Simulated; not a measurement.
Crystal: EuMg2Bi2.

```
Bi Eu Mg
1.0
     4.77160    0.00000    0.00000
    -2.38580    4.13233    0.00000
     0.00000    0.00000    7.83650
Bi Eu Mg
2 1 2
Direct
  0.33333 0.66667 0.75008
  0.66667 0.33333 0.24992
  0.00000 0.00000 0.00000
  0.33333 0.66667 0.37240
  0.66667 0.33333 0.62760
```

```yaml
Program: an electronic-structure code
Task: relaxation of cell and atoms
Functional: PBEsol
Potentials_or_basis: built-in PAW
Cutoff: "420 eV (not typed: the program's choice for these potentials)"
k_mesh: 7 × 7 × 4
Occupations: fermi-dirac, width 0.05 eV
Spin: collinear spin, ferromagnetic start
Starting_moments: "[0.0, 0.0, 7.0, 0.0, 0.0] μB"
```

At the start: volume 30.90 Å³/atom.

Question: Where does the relaxation end?

Answer: It ends after 5 steps and the volume is 30.24 Å³/atom (-2.2 %); space group P-3m1 (No. 164, to 0.05 Å); moment 7.00 μB per cell.

The path:
| step | energy change (eV) | largest force (eV/Å) | volume (Å³) |
| --- | --- | --- | --- |
| 1 | 0.0000 | 0.2226 | 154.52 |
| 2 | -0.0201 | 0.1205 | 151.48 |
| 3 | -0.0235 | 0.0160 | 151.42 |
| 4 | -0.0237 | 0.0003 | 151.18 |
| 5 | -0.0230 | 0.0003 | 151.18 |

Final structure:
```xyz
5
Lattice="4.7745 0.0000 0.0000 -2.3872 4.1348 0.0000 0.0000 0.0000 7.6581" Properties=species:S:1:pos:R:3 pbc="T T T"
Bi    0.0000    2.7565    5.8006
Bi    2.3872    1.3783    1.8575
Eu    0.0000    0.0000    0.0000
Mg    0.0000    2.7565    2.8288
Mg    2.3872    1.3783    4.8293
```

Caveat: the plane-wave basis is chosen anew once the cell has moved, so the energies of steps on either side of that aren't comparable; without U or exact exchange the f levels are misplaced, which can close gaps and shift moments and volumes; the PAW data sets come from PBE, with cores solved anew for the run's functional, which leaves a small shift of forces and pressure.

Run time: the PBEsol cell relaxation behind this (5 atoms in its input) took 38 s of wall time on 2 threads of Intel Xeon 6975P-C (Granite Rapids), with a peak memory of 0.7 GiB. Command: `dft run input.yaml --threads 2 --pin off --max-ram 5632MiB --backend cpu --events-out ev --progress --plain --runs-dir out`. The host was shared with other jobs. The program was a development build.
